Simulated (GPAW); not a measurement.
# AlPt (Pm-3m) in GPAW: further runs, part 2 of 2

GPAW 26.7.0.

## (5) Phonons, PBE

The input, run.py:

```python
import json
import numpy as np
from ase import Atoms
from ase.constraints import FixSymmetry
from ase.filters import FrechetCellFilter
from ase.io import read, write
from ase.optimize import BFGS
from phonopy import Phonopy
from phonopy.structure.atoms import PhonopyAtoms
from gpaw import GPAW, PW

atoms = read('POSCAR')

calc = GPAW(mode=PW(600),
            xc='PBE',
            kpts={'size': (6, 6, 6), 'gamma': True},
            occupations={'name': 'fermi-dirac', 'width': 0.05},
            nbands=20,
            convergence={'density': 1e-06, 'eigenstates': 1e-09},
            maxiter=150,
            txt='gpaw.txt')
atoms.calc = calc
atoms.set_constraint(FixSymmetry(atoms))
BFGS(FrechetCellFilter(atoms), trajectory='relax.traj', logfile='-').run(fmax=0.005, steps=40)
atoms.set_constraint()
energy = atoms.get_potential_energy()
forces = atoms.get_forces()
stress = atoms.get_stress()
calc.write('gs.gpw')
write('result.traj', atoms)
print('Cell:', atoms.cell.cellpar().round(4))
print(atoms.get_scaled_positions().round(5))

def force_constants(scale):
    unit = PhonopyAtoms(symbols=atoms.get_chemical_symbols(), cell=atoms.cell[:] * scale**(1 / 3),
                        scaled_positions=atoms.get_scaled_positions())
    ph = Phonopy(unit, supercell_matrix=np.diag([1, 1, 1]), primitive_matrix=np.eye(3), symprec=1e-4)
    ph.generate_displacements(distance=0.03)
    forces = []
    for i, sc in enumerate(ph.supercells_with_displacements):
        a = Atoms(sc.symbols, cell=sc.cell, scaled_positions=sc.scaled_positions, pbc=True)
        c = GPAW(mode=PW(510),
                 xc='PBE',
                 kpts={'size': (6, 6, 6), 'gamma': True},
                 occupations={'name': 'fermi-dirac', 'width': 0.05},
                 nbands=20,
                 convergence={'density': 1e-06, 'eigenstates': 1e-09},
                 maxiter=150,
                 txt=f'disp-{scale:.3f}-{i:02d}.txt')
        a.calc = c
        f = a.get_forces()
        forces.append(f - f.mean(axis=0))
        print(f'displacement {i}: drift', f.mean(axis=0).round(5), flush=True)
    ph.forces = forces
    ph.produce_force_constants()
    ph.symmetrize_force_constants()
    return ph

qpoints = [[0.0, 0.0, 0.0]]
results = {}
for scale in [1.0]:
    ph = force_constants(scale)
    ph.run_qpoints(qpoints)
    nu = ph.qpoints.frequencies * 33.35641  # THz to cm^-1
    results[f'{scale:.3f}'] = nu.tolist()
    for qp, f in zip(qpoints, nu):
        print(scale, np.round(qp, 4), f.round(2))
json.dump(results, open('phonons.json', 'w'))
```

The input, POSCAR:

```
AlPt
1.0
    3.0915460000      0.0000000000      0.0000000000
    0.0000000000      3.0915460000      0.0000000000
    0.0000000000      0.0000000000      3.0915460000
Pt Al
1 1
Direct
    0.5000000000      0.5000000000      0.5000000000
    0.0000000000      0.0000000000      0.0000000000
```

Potentials or basis: GPAW PAW data sets (gpaw-data 1.2.1), pw.

On the command line:

```
> OMP_NUM_THREADS=1 python run.py
```

gpaw.txt:

```text
__  _  _
 | _ |_)|_||  |
 |__||  | ||/\| - 26.7.0

Input parameters:
  mode=PW(ecut=600.0),
  convergence={'density': 1e-06, 'eigenstates': 1e-09},
  kpts=MonkhorstPack(size=(6, 6, 6), gamma=True),
  maxiter=150,
  nbands=20,
  occupations=Occupations(name='fermi-dirac', width=0.05),
  xc=XC(name='PBE')

Diagonalizing LCAO Hamiltonian
Converting LCAO to pw mode
   .-------.
  /|       |
 * |       |
 | |  Pt   |
 | .-------.
 |/       /
 Al------*

Atoms  # Å, Bohr magnetons
|   | symbol |         x |         y |         z |    initial magnetic moments |
|---|--------|-----------|-----------|-----------|-----------------------------|
| 0 |     Pt |  1.545773 |  1.545773 |  1.545773 | ( 0.0000,  0.0000,  0.0000) |
| 1 |     Al | -0.000000 | -0.000000 | -0.000000 | ( 0.0000,  0.0000,  0.0000) |

Unit cell  # Å
| periodic |        x |        y |        z |  lengths |    angles |
|----------|----------|----------|----------|----------|-----------|
|      yes | 3.091546 | 0.000000 | 0.000000 | 3.091546 | 90.000000 |
|      yes | 0.000000 | 3.091546 | 0.000000 | 3.091546 | 90.000000 |
|      yes | 0.000000 | 0.000000 | 3.091546 | 3.091546 | 90.000000 |

Number of symmetries: 48
Symmetry operations  # r_c * U_cc + t_c -> r_c
|    | kind |            matrix            |
|----|------|------------------------------|
|  0 |  E   |  1, 0, 0,  0, 1, 0,  0, 0, 1 |
|  1 |  σ   |  1, 0, 0,  0, 1, 0,  0, 0,-1 |
|  2 |  σ   |  1, 0, 0,  0, 0, 1,  0, 1, 0 |
|  3 |  C4  |  1, 0, 0,  0, 0, 1,  0,-1, 0 |
|  4 |  C4  |  1, 0, 0,  0, 0,-1,  0, 1, 0 |
|  5 |  σ   |  1, 0, 0,  0, 0,-1,  0,-1, 0 |
|  6 |  σ   |  1, 0, 0,  0,-1, 0,  0, 0, 1 |
|  7 |  C2  |  1, 0, 0,  0,-1, 0,  0, 0,-1 |
|  8 |  σ   |  0, 1, 0,  1, 0, 0,  0, 0, 1 |
|  9 |  C2  |  0, 1, 0,  1, 0, 0,  0, 0,-1 |
| 10 |  C3  |  0, 1, 0,  0, 0, 1,  1, 0, 0 |
| 11 |  S6  |  0, 1, 0,  0, 0, 1, -1, 0, 0 |
| 12 |  S6  |  0, 1, 0,  0, 0,-1,  1, 0, 0 |
| 13 |  C3  |  0, 1, 0,  0, 0,-1, -1, 0, 0 |
| 14 |  C4  |  0, 1, 0, -1, 0, 0,  0, 0, 1 |
| 15 |  S4  |  0, 1, 0, -1, 0, 0,  0, 0,-1 |
| 16 |  C3  |  0, 0, 1,  1, 0, 0,  0, 1, 0 |
| 17 |  S6  |  0, 0, 1,  1, 0, 0,  0,-1, 0 |
| 18 |  σ   |  0, 0, 1,  0, 1, 0,  1, 0, 0 |
| 19 |  C4  |  0, 0, 1,  0, 1, 0, -1, 0, 0 |
| 20 |  C2  |  0, 0, 1,  0,-1, 0,  1, 0, 0 |
| 21 |  S4  |  0, 0, 1,  0,-1, 0, -1, 0, 0 |
| 22 |  S6  |  0, 0, 1, -1, 0, 0,  0, 1, 0 |
| 23 |  C3  |  0, 0, 1, -1, 0, 0,  0,-1, 0 |
[... 192 lines left out ...]
|          0 |       -42.438 |     2.000 |
|          1 |       -42.438 |     2.000 |
|          2 |       -42.438 |     2.000 |
|          3 |        -0.761 |     2.000 |
|          4 |         5.173 |     2.000 |
|          5 |         5.173 |     2.000 |
[... 9 lines left out ...]
|         15 |        28.860 |     0.000 |
|         16 |        28.860 |     0.000 |
|        ... |               |           |
|         19 |        29.954 |     0.000 |

No gap
No difference between direct/indirect transitions

Stress tensor  # eV/Ang^3
|         x |         y |         z |
|-----------|-----------|-----------|
| -0.003315 |  0.000000 |  0.000000 |
|  0.000000 | -0.003315 |  0.000000 |
|  0.000000 |  0.000000 | -0.003315 |

Forces  # eV/Ang
|       x |       y |       z |
|---------|---------|---------|
| 0.00000 | 0.00000 | 0.00000 |  # Pt   0
| 0.00000 | 0.00000 | 0.00000 |  # Al   1

Interpolating wave functions to new cell
   .-------.
  /|       |
 * |       |
 | |  Pt   |
 | .-------.
 |/       /
 Al------*

Atoms  # Å, Bohr magnetons
|   | symbol |         x |         y |         z |    initial magnetic moments |
|---|--------|-----------|-----------|-----------|-----------------------------|
| 0 |     Pt |  1.546314 |  1.546314 |  1.546314 | ( 0.0000,  0.0000,  0.0000) |
| 1 |     Al | -0.000000 | -0.000000 | -0.000000 | ( 0.0000,  0.0000,  0.0000) |

Unit cell  # Å
| periodic |        x |        y |        z |  lengths |    angles |
|----------|----------|----------|----------|----------|-----------|
|      yes | 3.092628 | 0.000000 | 0.000000 | 3.092628 | 90.000000 |
|      yes | 0.000000 | 3.092628 | 0.000000 | 3.092628 | 90.000000 |
|      yes | 0.000000 | 0.000000 | 3.092628 | 3.092628 | 90.000000 |

Number of symmetries: 48
Symmetry operations  # r_c * U_cc + t_c -> r_c
|    | kind |            matrix            |
|----|------|------------------------------|
|  0 |  E   |  1, 0, 0,  0, 1, 0,  0, 0, 1 |
|  1 |  σ   |  1, 0, 0,  0, 1, 0,  0, 0,-1 |
|  2 |  σ   |  1, 0, 0,  0, 0, 1,  0, 1, 0 |
|  3 |  C4  |  1, 0, 0,  0, 0, 1,  0,-1, 0 |
|  4 |  C4  |  1, 0, 0,  0, 0,-1,  0, 1, 0 |
|  5 |  σ   |  1, 0, 0,  0, 0,-1,  0,-1, 0 |
|  6 |  σ   |  1, 0, 0,  0,-1, 0,  0, 0, 1 |
|  7 |  C2  |  1, 0, 0,  0,-1, 0,  0, 0,-1 |
|  8 |  σ   |  0, 1, 0,  1, 0, 0,  0, 0, 1 |
|  9 |  C2  |  0, 1, 0,  1, 0, 0,  0, 0,-1 |
| 10 |  C3  |  0, 1, 0,  0, 0, 1,  1, 0, 0 |
| 11 |  S6  |  0, 1, 0,  0, 0, 1, -1, 0, 0 |
| 12 |  S6  |  0, 1, 0,  0, 0,-1,  1, 0, 0 |
| 13 |  C3  |  0, 1, 0,  0, 0,-1, -1, 0, 0 |
| 14 |  C4  |  0, 1, 0, -1, 0, 0,  0, 0, 1 |
| 15 |  S4  |  0, 1, 0, -1, 0, 0,  0, 0,-1 |
| 16 |  C3  |  0, 0, 1,  1, 0, 0,  0, 1, 0 |
| 17 |  S6  |  0, 0, 1,  1, 0, 0,  0,-1, 0 |
| 18 |  σ   |  0, 0, 1,  0, 1, 0,  1, 0, 0 |
| 19 |  C4  |  0, 0, 1,  0, 1, 0, -1, 0, 0 |
| 20 |  C2  |  0, 0, 1,  0,-1, 0,  1, 0, 0 |
| 21 |  S4  |  0, 0, 1,  0,-1, 0, -1, 0, 0 |
| 22 |  S6  |  0, 0, 1, -1, 0, 0,  0, 1, 0 |
| 23 |  C3  |  0, 0, 1, -1, 0, 0,  0,-1, 0 |
[... 189 lines left out ...]
|          0 |       -42.451 |     2.000 |
|          1 |       -42.451 |     2.000 |
|          2 |       -42.451 |     2.000 |
|          3 |        -0.768 |     2.000 |
|          4 |         5.165 |     2.000 |
|          5 |         5.165 |     2.000 |
[... 9 lines left out ...]
|         15 |        28.840 |     0.000 |
|         16 |        28.840 |     0.000 |
|        ... |               |           |
|         19 |        29.927 |     0.000 |

No gap
No difference between direct/indirect transitions

Stress tensor  # eV/Ang^3
|         x |         y |         z |
|-----------|-----------|-----------|
| -0.002105 |  0.000000 |  0.000000 |
|  0.000000 | -0.002105 |  0.000000 |
|  0.000000 |  0.000000 | -0.002105 |

Forces  # eV/Ang
|        x |       y |       z |
|----------|---------|---------|
| -0.00000 | 0.00000 | 0.00000 |  # Pt   0
|  0.00000 | 0.00000 | 0.00000 |  # Al   1

Interpolating wave functions to new cell

            Pt

       Al

Atoms  # Å, Bohr magnetons
|   | symbol |         x |         y |         z |    initial magnetic moments |
|---|--------|-----------|-----------|-----------|-----------------------------|
| 0 |     Pt |  1.547258 |  1.547258 |  1.547258 | ( 0.0000,  0.0000,  0.0000) |
| 1 |     Al | -0.000000 | -0.000000 | -0.000000 | ( 0.0000,  0.0000,  0.0000) |

Unit cell  # Å
| periodic |        x |        y |        z |  lengths |    angles |
|----------|----------|----------|----------|----------|-----------|
|      yes | 3.094516 | 0.000000 | 0.000000 | 3.094516 | 90.000000 |
|      yes | 0.000000 | 3.094516 | 0.000000 | 3.094516 | 90.000000 |
|      yes | 0.000000 | 0.000000 | 3.094516 | 3.094516 | 90.000000 |

Number of symmetries: 48
Symmetry operations  # r_c * U_cc + t_c -> r_c
|    | kind |            matrix            |
|----|------|------------------------------|
|  0 |  E   |  1, 0, 0,  0, 1, 0,  0, 0, 1 |
|  1 |  σ   |  1, 0, 0,  0, 1, 0,  0, 0,-1 |
|  2 |  σ   |  1, 0, 0,  0, 0, 1,  0, 1, 0 |
|  3 |  C4  |  1, 0, 0,  0, 0, 1,  0,-1, 0 |
|  4 |  C4  |  1, 0, 0,  0, 0,-1,  0, 1, 0 |
|  5 |  σ   |  1, 0, 0,  0, 0,-1,  0,-1, 0 |
|  6 |  σ   |  1, 0, 0,  0,-1, 0,  0, 0, 1 |
|  7 |  C2  |  1, 0, 0,  0,-1, 0,  0, 0,-1 |
|  8 |  σ   |  0, 1, 0,  1, 0, 0,  0, 0, 1 |
|  9 |  C2  |  0, 1, 0,  1, 0, 0,  0, 0,-1 |
| 10 |  C3  |  0, 1, 0,  0, 0, 1,  1, 0, 0 |
| 11 |  S6  |  0, 1, 0,  0, 0, 1, -1, 0, 0 |
| 12 |  S6  |  0, 1, 0,  0, 0,-1,  1, 0, 0 |
| 13 |  C3  |  0, 1, 0,  0, 0,-1, -1, 0, 0 |
| 14 |  C4  |  0, 1, 0, -1, 0, 0,  0, 0, 1 |
| 15 |  S4  |  0, 1, 0, -1, 0, 0,  0, 0,-1 |
| 16 |  C3  |  0, 0, 1,  1, 0, 0,  0, 1, 0 |
| 17 |  S6  |  0, 0, 1,  1, 0, 0,  0,-1, 0 |
| 18 |  σ   |  0, 0, 1,  0, 1, 0,  1, 0, 0 |
| 19 |  C4  |  0, 0, 1,  0, 1, 0, -1, 0, 0 |
| 20 |  C2  |  0, 0, 1,  0,-1, 0,  1, 0, 0 |
| 21 |  S4  |  0, 0, 1,  0,-1, 0, -1, 0, 0 |
| 22 |  S6  |  0, 0, 1, -1, 0, 0,  0, 1, 0 |
| 23 |  C3  |  0, 0, 1, -1, 0, 0,  0,-1, 0 |
[... 190 lines left out ...]
|          0 |       -42.473 |     2.000 |
|          1 |       -42.473 |     2.000 |
|          2 |       -42.473 |     2.000 |
|          3 |        -0.779 |     2.000 |
|          4 |         5.151 |     2.000 |
|          5 |         5.151 |     2.000 |
[... 9 lines left out ...]
|         15 |        28.803 |     0.000 |
|         16 |        28.803 |     0.000 |
|        ... |               |           |
|         19 |        29.881 |     0.000 |

No gap
No difference between direct/indirect transitions

Stress tensor  # eV/Ang^3
|         x |         y |         z |
|-----------|-----------|-----------|
| -0.000005 | -0.000000 |  0.000000 |
| -0.000000 | -0.000005 |  0.000000 |
|  0.000000 |  0.000000 | -0.000005 |

Forces  # eV/Ang
|       x |       y |       z |
|---------|---------|---------|
| 0.00000 | 0.00000 | 0.00000 |  # Pt   0
| 0.00000 | 0.00000 | 0.00000 |  # Al   1

# Writing to gs.gpw (mode='')
```

Wall time 54 s (1 thread of Arm Neoverse V1, shared host); peak memory 0.22 GiB.

Results:

| Property | Result |
| --- | --- |
| Free energy | -11.9717 eV |
| Relaxed volume | 14.82 Å³/atom |
| Relaxed cell | a = 3.095 Å, b = 3.095 Å, c = 3.095 Å, α = 90.00°, β = 90.00°, γ = 90.00° |
| Space group after relaxing (to 0.05 Å) | Pm-3m (No. 221) |
| Pressure after relaxing | 0.0 GPa |
| Band gap on the k mesh | none (metal or under the smearing width) |
| Highest phonon frequency at Γ | 210 cm⁻¹ |

Final structure:
```xyz
2
Lattice="3.0945 0.0000 0.0000 0.0000 3.0945 0.0000 0.0000 0.0000 3.0945" Properties=species:S:1:pos:R:3 pbc="T T T"
Pt    1.5473    1.5473    1.5473
Al    0.0000    0.0000    0.0000
```

Phonon frequencies in cm⁻¹ (negative: imaginary):
```csv
q point,frequencies
"(0.000, 0.000, 0.000)",0 0 0 210 210 210
```

Caveat: the cutoff is short for stress and forces, so pressures can be off by a GPa or more. Spin-orbit coupling is left out, which matters for the levels of Pt.

## (6) Overview

| task | level | potentials or basis | cell | k mesh | cutoff (eV) | convergence | supercell | supercell k mesh | displacement | relaxed first | V0 of scaled cells (Å³/atom) | B0 (GPa) |
| --- | --- | --- | --- | --- | --- | --- | --- | --- | --- | --- | --- | --- |
| equation of state | LDA | the program's PAW data sets (release 1.2.1) made for this functional, pw | as given | 9 × 9 × 9 | 600 | - | - | - | - | - | 14.06 | 212 |
| equation of state | PBEsol | PAW data sets generated in the run's folder for this functional, pw | as given | 9 × 9 × 9 | 600 | - | - | - | - | - | 14.37 | 201 |
| equation of state | r2SCAN | GPAW PAW data sets (gpaw-data 1.2.1), pw | as given | 9 × 9 × 9 | 600 | - | - | - | - | - | - | - |
| phonons | PBE | GPAW PAW data sets (gpaw-data 1.2.1), pw | relaxed | 6 × 6 × 6 | 510 | density=1e-06 eigenstates=1e-09 | 1 × 1 × 1 | 6 × 6 × 6 | 0.03 | cell | - | - |

Alike in all rows: no spin polarisation; smearing fermi-dirac 0.05 eV.

Caveats: the PAW data sets were made with another functional, which shifts forces and pressure a little (some runs); the cutoff is short for stress and forces, so pressures can be off by a GPa or more (some runs).

Total energies depend on the potentials used, so only differences within one code and one set of settings carry meaning.
